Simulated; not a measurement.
# In2Si2O7 — core-level photoemission

Cell: a structure deposited in the COD, its atoms then relaxed with PBE in this cell; a hole's nearest image is 6.7 Å away.

```cif
data_In2Si2O7
_symmetry_space_group_name_H-M 'Fd-3m:1'
_symmetry_Int_Tables_number 227
_cell_length_a 9.4130
_cell_length_b 9.4130
_cell_length_c 9.4130
_cell_angle_alpha 90.000
_cell_angle_beta 90.000
_cell_angle_gamma 90.000
loop_
_atom_site_label
_atom_site_type_symbol
_atom_site_symmetry_multiplicity
_atom_site_Wyckoff_symbol
_atom_site_fract_x
_atom_site_fract_y
_atom_site_fract_z
In1 In 16 c 0.6250 0.6250 0.1250
Si5 Si 16 d 0.1250 0.1250 0.6250
O9 O 8 a 0.7500 0.7500 0.2500
O11 O 48 f 0.0537 0.2500 0.7500
```

One atom of each set is listed; the run and its k-mesh use a cell of 22 atoms with edges of 6.66, 6.66, 6.66 Å.

Level of theory: DFT, PBE, plane waves and PAW, scalar-relativistic, 420 eV cutoff, Γ-centred 4×4×4 k-points, fixed occupations.

Each value is a total-energy difference between the cell with one core hole and the ground state (ΔSCF), counted from the top of the valence band. The cell with the hole is spin-polarised, as the shell with the hole is left with one unpaired spin. The periodic images are corrected with the calculated ε∞ = 4.19.

Ground-state potentials at the O nuclei, against atom 11:

```json
{"atom": "11", "first shell": "2 Si at 1.79 Å, angle 136°; also 2 In at 2.37 Å", "ΔV (V)": "0.00"}
{"atom": "9", "first shell": "4 In at 2.04 Å", "ΔV (V)": "1.42"}
```

Task: The potential gives the initial-state shift. What are the full O 1s shifts against atom 11, with the screening of the hole?

Result: atom 9: 1.12 eV (final-state part -0.29 eV).

The program doubts some values: the cell is too small to check the potential alignment. Shifts between sites are good to a few tenths of an eV; absolute PBE values can be off by an eV or more, and the 3d and 4f lines of heavy atoms by several eV. Multiplets, satellites and widths aren't calculated.

The cell isn't at the calculated equilibrium (pressure 10 GPa in the ground-state run).

The run took 2.8 min of wall time (2.8 min of CPU time) and 0.93 GiB at its peak, on 1 thread of Intel Xeon Platinum 8488C (Sapphire Rapids) (x86_64; 4 cores open to the job, memory cap 3.0 GiB, no GPU), a shared host with a load of 0.2 a core.
